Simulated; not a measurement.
The system is RbAu.

```
CELL_PARAMETERS angstrom
4.09800 0.00000 0.00000
0.00000 4.09800 0.00000
0.00000 0.00000 4.09800
ATOMIC_POSITIONS crystal
Au 0.00000 0.00000 0.00000
Rb 0.50000 0.50000 0.50000
```

* Program: an electronic-structure code
* Task: single point
* Functional: PBE
* Potentials or basis: all-electron LAPW, scalar-relativistic
* Cutoff: 131 eV (chosen from the basis error)
* Basis error allowed: 0.001 eV/atom
* k mesh: 7 × 7 × 7
* Occupations: fermi-dirac, width 0.05 eV
* Spin: no spin polarisation

On this cell: pressure 1.0 GPa; largest force zero by symmetry; band gap on the k mesh 1.10 eV, indirect (least direct gap 2.35 eV).

The same run follows on a disturbed copy (atoms moved at random, drawn with an rms of 0.05 Å):

```
CELL_PARAMETERS angstrom
4.09800 0.00000 0.00000
0.00000 4.09800 0.00000
0.00000 0.00000 4.09800
ATOMIC_POSITIONS crystal
Au 0.00046 0.00091 0.99898
Rb 0.49889 0.50200 0.49060
```

Problem. What does the disturbed cell give?

Solution. The energy moves by +0.3 meV/atom; pressure 1.0 GPa; largest force 0.039 eV/Å; band gap on the k mesh 1.10 eV, indirect (least direct gap 2.34 eV).

Forces in eV/Å, atoms in the order of the input:
```
Au  -0.007  0.005 -0.038
Rb   0.007 -0.005  0.038
```

Caveats: spin-orbit coupling is left out, which moves the levels of the heavy elements; an odd mesh through Γ misses points on the zone boundary, where band edges often lie.

Time and hardware: of two timed runs behind this (PBE single point; inputs of 2 atoms), the shorter needed 7.6 s of wall time and the longer 91 s, on one thread of Arm Neoverse V1. Launch command: `dft run input.yaml --threads 1 --pin off --max-ram 3072MiB --backend cpu --events-out ev --progress --plain --runs-dir out`. The hosts were shared, so the times are rough. The program was a development build.
